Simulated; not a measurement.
# Fe (Im-3m): notebook

Runs on Fe. Level: PBEsol. Tasks: single point.

Everything below comes from runs of the program. Logs are shortened: lines on timing, memory, paths and dates and some standing lists are left out, and cuts for length are marked.

**1. The crystal as given**

It takes space group Im-3m (No. 229, cubic). Conventional cell: a = 2.886 Å, b = 2.886 Å, c = 2.886 Å, α = 90.00°, β = 90.00°, γ = 90.00°. Fe (site symmetry m-3m) has 8 Fe at 2.50 Å as nearest neighbours.

**2. Single point, PBEsol, collinear spin, ferromagnetic start**

Contents of input.yaml:

```yaml
crystal:
  lattice:
    - [-1.443, 1.443, 1.443]
    - [1.443, -1.443, 1.443]
    - [1.443, 1.443, -1.443]
  atoms:
    - { symbol: Fe, position: [0.0, 0.0, 0.0], spin: 4.5 }
hamiltonian:
  xc: pbesol
  pseudopotentials: { kind: paw }
magnetization:
  spin_polarized: true
kpoints:
  mp_grid: { grid: [13, 13, 13] }
scf:
  occupations: { method: fermi_dirac, width: 0.05 }
output:
  forces: true
  stress: true
  eigenvalues: true
```

Potentials or basis: built-in PAW.

Run with:

```bash
dft run input.yaml --threads 2 --pin off --max-ram 5632MiB --backend cpu --events-out ev --progress --plain --runs-dir out
```

What it wrote:

```text
Warning: where an SCF of this run starts from atoms to list the orders of its open shells, Fe (site 0, from 0) starts with 4.00 μB on its 3d shell, in the place of the 4.50 μB that the deck gives it: its open shells can hold no more by Hund's first rule. To start from spheres of the given moment, type scf.initial_density.shell_occupations: []
Warning: RAYON_NUM_THREADS=2 ignored (pool sized by the plan → 2); use --threads N
Engine: dft, aarch64-unknown-linux-gnu
Pseudopotentials: kind: paw
Pseudopotential: Fe, paw, valence charge 16, recommended cutoff 420 eV (normal), Fe.paw
Functional definition: PBEsol
  exchange = pbesol_x
  correlation = pbesol_c
Crystal: 1 atoms, lattice volume = 12.019 Å³
Basis set: ecut = 420 eV, 225 PW (Γ), exchange–correlation on 36×36×36 points (8 copies of the dense FFT grid, shifted against one another)
Bands: 15, of which v1, the nominal top of the filled ones, is band 8 counted from 1 (7 counted from 0)
Symmetry: 48 space group operations
Space group: Im-3m (ITA 229), of the structure as read, at distance tolerance 2.3e-5 Å
Magnetic group: BNS 229.140 (UNI 1642), of the structure as read, at distance tolerance 2.3e-5 Å
k-points: 84 of 2197
Non-local potential: Fe, projectors of the file, l = 0: 3, l = 1: 2, l = 2: 3, l = 3: 1
PAW form: soft (Blöchl's): semilocal exchange-correlation on the pseudo side does not see the compensation charge
PAW frozen core: Fe, regenerated for the run's functional, and the local potential with it (the file was generated under x = pbe(κ = 0.804, μ = 0.2195149727645171), c = pbe(β = 0.06672455060314922))
PAW one-centre angular grid: Fe, 590 points (default); XC on 64 Gauss nodes
Initial density: superposition of atomic densities (chi_scale 0.1, normalization cell)
Starting moments: Σ|m| = 4.5 μB on 1 of 1 site
Initial wavefunctions: pseudopotential atomic-orbital guess
Functional: x = pbesol(κ = 0.804, μ = 0.12345679012345678), c = pbesol(β = 0.046)
SCF iter   1: F=—  HF=-4449.372991 eV  |F-HF|=—  |Δ(HF+E_count)|=         —  Δρ=2.36e-1 (↑2.36e-1 ↓1.09e-1)  dr2=1.77e0  dr2_m=3.13e0  M=2.198 μB ∫|m|=2.232 μB  β_m=0.30  ethr=3.10e-3  ⟨swp⟩=4.8  Hψ=11814  notcnv=0
Mixer restart at iter 1: flushing history
preconditioner: auto → none  [metal: Δε(μ)=0.003 eV  Ē_g=16.082 eV  σ=0.050 eV  W_gap=0.02  n_scr=0 (ndim 8)  ℏωp=30.3 eV  f_vac=0.000  D(μ)=1.39/eV (n_scr^D=18)]
SCF iter   2: F=—  HF=-4448.271036 eV  |F-HF|=—  |Δ(HF+E_count)|=    1.10e0  Δρ=7.41e-2 (↑4.60e-2 ↓7.41e-2)  dr2=8.90e-2  dr2_m=3.79e-1  M=2.611 μB ∫|m|=2.672 μB  β_m=0.33  ethr=3.10e-3  ⟨swp⟩=3.2  Hψ=6109  notcnv=0  defer=291
SCF iter   3: F=—  HF=-4448.594226 eV  |F-HF|=—  |Δ(HF+E_count)|=   3.23e-1  Δρ=7.10e-2 (↑7.10e-2 ↓5.72e-2)  dr2=2.21e-2  dr2_m=4.49e-1  M=2.391 μB ∫|m|=2.463 μB  β_m=0.37  ethr=5.56e-4  ⟨swp⟩=2.8  Hψ=5285  notcnv=0  defer=292
SCF iter   4: F=—  HF=-4448.746124 eV  |F-HF|=—  |Δ(HF+E_count)|=   1.52e-1  Δρ=1.84e-2 (↑9.30e-3 ↓1.84e-2)  dr2=1.33e-2  dr2_m=1.97e-2  M=2.336 μB ∫|m|=2.439 μB  β_m=0.62  ethr=1.38e-4  ⟨swp⟩=2.7  Hψ=4340  notcnv=0  defer=297
SCF iter   5: F=—  HF=-4448.772243 eV  |F-HF|=—  |Δ(HF+E_count)|=   2.61e-2  Δρ=6.40e-4 (↑5.21e-4 ↓6.40e-4)  dr2=4.91e-5  dr2_m=1.93e-5  M=2.258 μB ∫|m|=2.375 μB  β_m=0.64  ethr=8.33e-5  ⟨swp⟩=2.3  Hψ=4147  notcnv=0  defer=298
SCF iter   6: F=—  HF=-4448.772412 eV  |F-HF|=—  |Δ(HF+E_count)|=   1.70e-4  Δρ=6.29e-4 (↑6.29e-4 ↓1.49e-4)  dr2=2.37e-5  dr2_m=1.45e-5  M=2.260 μB ∫|m|=2.376 μB  β_m=0.82  ethr=3.07e-7  ⟨swp⟩=2.7  Hψ=4198  notcnv=0  defer=296
SCF iter   7: F=—  HF=-4448.772425 eV  |F-HF|=—  |Δ(HF+E_count)|=   1.24e-5  Δρ=1.19e-4 (↑1.19e-4 ↓4.29e-5)  dr2=7.84e-7  dr2_m=6.64e-7  M=2.260 μB ∫|m|=2.376 μB  β_m=0.86  ethr=1.48e-7  ⟨swp⟩=2.6  Hψ=3476  notcnv=0  defer=296
SCF iter   8: F=—  HF=-4448.772425 eV  |F-HF|=—  |Δ(HF+E_count)|=   8.11e-8  Δρ=3.37e-5 (↑3.37e-5 ↓4.28e-6)  dr2=9.14e-8  dr2_m=3.67e-8  M=2.260 μB ∫|m|=2.376 μB  β_m=0.93  ethr=4.90e-9  ⟨swp⟩=1.4  Hψ=2721  notcnv=0  defer=296
SCF iter   9: F=—  HF=-4448.772425 eV  |F-HF|=—  |Δ(HF+E_count)|=   2.66e-8  Δρ=3.00e-6 (↑3.00e-6 ↓1.37e-6)  dr2=1.84e-10  dr2_m=5.07e-10  M=2.260 μB ∫|m|=2.376 μB  β_m=0.96  ethr=5.71e-10  ⟨swp⟩=2.3  Hψ=3272  notcnv=0  defer=296
SCF iter  10: F=-4448.772425 eV  HF=-4448.772425 eV  |F-HF|=9.09e-13  |Δ(HF+E_count)|=  5.46e-12  Δρ=2.56e-7 (↑2.56e-7 ↓1.24e-7)  dr2=3.23e-12  dr2_m=3.39e-12  M=2.260 μB ∫|m|=2.376 μB  ethr=1.15e-12  ⟨swp⟩=5.1  Hψ=9586  notcnv=0
SCF 1 converged in 10 iterations: F = -4448.772425 eV  dr2 = 3.23e-12
SCF converged after 10 iterations
Magnetization: 2.2601 μB (9.1301 up, 6.8699 down)
Absolute magnetization: 2.3760 μB (∫|ρ↑−ρ↓|, with the PAW one-centre terms)
Spin contamination: 0.0383 ħ² per cell (⟨S²⟩ above its minimum at these occupations)
Per-site moments (μB) at R_I (Å): [(2.3078493427218567, 1.0309815925702797)]
Free energy (F): -4448.772425 eV
Harris-Foulkes:  -4448.772425 eV  (|F-HF|=9.09e-13)
Internal energy: -4448.762289 eV  (E = F + TS)
E sigma→0 (E₀):  -4448.767357 eV
Entropy (-TS):   -0.010136 eV (-10.136 meV/atom)
Fermi energy:    17.104786 eV
--- Per-component energies (eV) ---
  E_band       = -231.015242
  E_kinetic    = 348.863369
  E_local      = -2132.895768  (includes V_loc(G=0)·N_el)
  E_nonlocal   = 220.460812
  E_hartree    = 890.399949
  E_xc         = -116.434165
  E_vxc        = -150.516541  (∫ρ·V_xc dr)
  E_paw        = -1335.126604  (= ΣΔE_a)
  E_vpaw       = -297.727785  (= ΣTr[D̂ρ^β])
  E_aug_tail   = 0.000878  (compensation charges beyond the density's cutoff)
  E_ewald      = -2324.209962
  E_core_change = 0.179202  (= ΣΔE_core)
  E_smearing   = -0.010136  (= −TS)
  E_closure    = 0.000000  (closes the sum)
  Σ components = -4448.772425   (vs F -4448.772425, Δ=0.00e0)
--- Forces (eV/Å), atoms counted from 1 ---
  atom   1  Fe    -0.00000000     0.00000000     0.00000000
  max |Σ_I F_I| component: 9.45e-32 eV/Å
--- Stress (GPa, compression-positive) ---
      -17.936441      -0.000000       0.000000
       -0.000000     -17.936441      -0.000000
        0.000000      -0.000000     -17.936441
  P = ⅓ Tr σ = -17.9364 GPa (-179.364 kbar)
--- Band table (eV; the first three rows and the last of 168) ---
  k-point 0 ↑: bands = ["-70.6157", "-36.5802", "-36.5802", "-36.5802", "8.8530", "14.9049", "14.9049", "14.9049", "16.0719", "16.0719", "40.9114", "40.9114", "40.9114", "46.0199", "46.0199"]
  k-point 1 ↑: bands = ["-70.6121", "-36.6003", "-36.5869", "-36.5801", "9.0881", "14.8432", "14.8991", "15.0271", "16.0122", "16.0768", "39.5051", "40.5806", "40.7634", "45.1100", "45.4107"]
  k-point 2 ↑: bands = ["-70.6021", "-36.6556", "-36.6055", "-36.5800", "9.7659", "14.6751", "14.8517", "15.3764", "15.9080", "16.0935", "36.4974", "39.3929", "40.4364", "42.8650", "44.1385"]
  k-point 83 ↓: bands = ["-67.8055", "-34.2071", "-34.2034", "-34.2034", "14.4318", "14.4524", "19.3339", "19.3339", "19.4263", "26.1292", "27.0765", "27.0765", "33.2824", "33.7364", "37.9025"]
```

Run time: 1.9 s. Hardware: 2 threads of Arm Neoverse V1, shared host; peak memory 0.28 GiB.

Results:

```yaml
Free_energy: -4448.7724 eV
Pressure: -17.9 GPa
Band_gap_on_the_k_mesh: none (metal or under the smearing width)
Net_moment: 2.26 μB per cell
Absolute_moment: 2.38 μB per cell
Site_moments: Fe +2.31 μB
```

Caveat: the PAW data sets come from PBE, with cores solved anew for the run's functional, which leaves a small shift of forces and pressure.

**3. Single point, PBEsol, collinear spin, program default start**

Contents of input.yaml:

```yaml
crystal:
  lattice:
    - [-1.443, 1.443, 1.443]
    - [1.443, -1.443, 1.443]
    - [1.443, 1.443, -1.443]
  atoms:
    - { symbol: Fe, position: [0.0, 0.0, 0.0] }
hamiltonian:
  xc: pbesol
  pseudopotentials: { kind: paw }
magnetization:
  spin_polarized: true
  initial_magnetization: 0.0
  spin_locking: { lock_magnetization: hard }
kpoints:
  mp_grid: { grid: [11, 11, 11] }
scf:
  occupations: { method: fermi_dirac, width: 0.05 }
  lower_state_search: "off"
output:
  forces: true
  stress: true
  eigenvalues: true
```

Potentials or basis: built-in PAW.

Run with:

```bash
dft run input.yaml --threads 2 --pin off --max-ram 5632MiB --backend cpu --events-out ev --progress --plain --runs-dir out
```

It took 0.58 s on 2 threads of Arm Neoverse V1, shared host; peak memory 0.24 GiB.

The run converged. Its results:

| Quantity | Value |
| --- | --- |
| Free energy | -4448.2190 eV |
| Pressure | -35.0 GPa |
| Net moment | 0.00 μB per cell |
| Absolute moment | 0.00 μB per cell |

Caveat: the pressure on the cell as given is tens of GPa; the total moment is fixed, so each spin has its own Fermi level; the PAW data sets come from PBE, with cores solved anew for the run's functional, which leaves a small shift of forces and pressure; the thresholds are loose for stress.

**4. Single point, PBEsol, collinear spin, ferromagnetic start**

input.yaml, as its differences from that of step 3:

```diff
@@ -6,3 +6,3 @@
   atoms:
-    - { symbol: Fe, position: [0.0, 0.0, 0.0] }
+    - { symbol: Fe, position: [0.0, 0.0, 0.0], spin: 0.8 }
 hamiltonian:
@@ -12,3 +12,3 @@
   spin_polarized: true
-  initial_magnetization: 0.0
+  initial_magnetization: 0.8
   spin_locking: { lock_magnetization: hard }
@@ -23 +23,5 @@
   eigenvalues: true
+  write_density: true
+  write_potential: true
+  elf: true
+  volumetric_format: npy
```

Run with:

```bash
dft run input.yaml --threads 2 --pin off --max-ram 5632MiB --backend cpu --events-out ev --progress --plain --runs-dir out
```

It took 1.4 s on 2 threads of Arm Neoverse V1, shared host; peak memory 0.26 GiB.

The run converged. Its results:

- Free energy: -4448.3566 eV
- Pressure: -32.5 GPa
- Net moment: 0.80 μB per cell
- Absolute moment: 0.92 μB per cell
- Site moments: Fe +0.85 μB

Caveat: the pressure on the cell as given is tens of GPa; the total moment is fixed, so each spin has its own Fermi level; the PAW data sets come from PBE, with cores solved anew for the run's functional, which leaves a small shift of forces and pressure; the thresholds are loose for stress.

**5. Single point, PBEsol, collinear spin, ferromagnetic start**

Contents of input.yaml:

```yaml
crystal:
  lattice:
    - [-1.443, 1.443, 1.443]
    - [1.443, -1.443, 1.443]
    - [1.443, 1.443, -1.443]
  atoms:
    - { symbol: Fe, position: [0.0, 0.0, 0.0], spin: 1.5 }
hamiltonian:
  xc: pbesol
  pseudopotentials: { kind: paw }
magnetization:
  spin_polarized: true
  initial_magnetization: 1.5
  spin_locking: { lock_magnetization: hard }
kpoints:
  mp_grid: { grid: [11, 11, 11] }
scf:
  occupations: { method: fermi_dirac, width: 0.05 }
  lower_state_search: "off"
output:
  forces: true
  stress: true
  eigenvalues: true
```

Run with:

```bash
dft run input.yaml --threads 2 --pin off --max-ram 5632MiB --backend cpu --events-out ev --progress --plain --runs-dir out
```

Wall time 0.96 s (2 threads of Arm Neoverse V1, shared host); peak memory 0.25 GiB.

Results (log left out):

```yaml
Free_energy: -4448.6044 eV
Pressure: -28.1 GPa
Net_moment: 1.50 μB per cell
Absolute_moment: 1.64 μB per cell
Site_moments: Fe +1.56 μB
```

Caveat: the pressure on the cell as given is tens of GPa; the total moment is fixed, so each spin has its own Fermi level; the PAW data sets come from PBE, with cores solved anew for the run's functional, which leaves a small shift of forces and pressure; the thresholds are loose for stress.

**6. The runs side by side**

| spin | fixed moment (μB) | k mesh | pressure (GPa) | moment (μB) |
| --- | --- | --- | --- | --- |
| collinear, ferromagnetic start | - | 13 × 13 × 13 | -17.9 | 2.26 |
| collinear, program default start | 0.0 | 11 × 11 × 11 | -35.0 | 0.00 |
| collinear, ferromagnetic start | 0.8 | 11 × 11 × 11 | -32.5 | 0.80 |
| collinear, ferromagnetic start | 1.5 | 11 × 11 × 11 | -28.1 | 1.50 |

Alike in all rows: task single point; level PBEsol; potentials or basis built-in PAW; cell as given; cutoff (eV) 420; smearing fermi-dirac 0.05 eV.

Caveats: the PAW data sets come from PBE, with cores solved anew for the run's functional, which leaves a small shift of forces and pressure; the pressure on the cell as given is tens of GPa (some runs); the total moment is fixed, so each spin has its own Fermi level (some runs); the thresholds are loose for stress (some runs).

Total energies depend on the potentials used, so only differences within one code and one set of settings carry meaning.
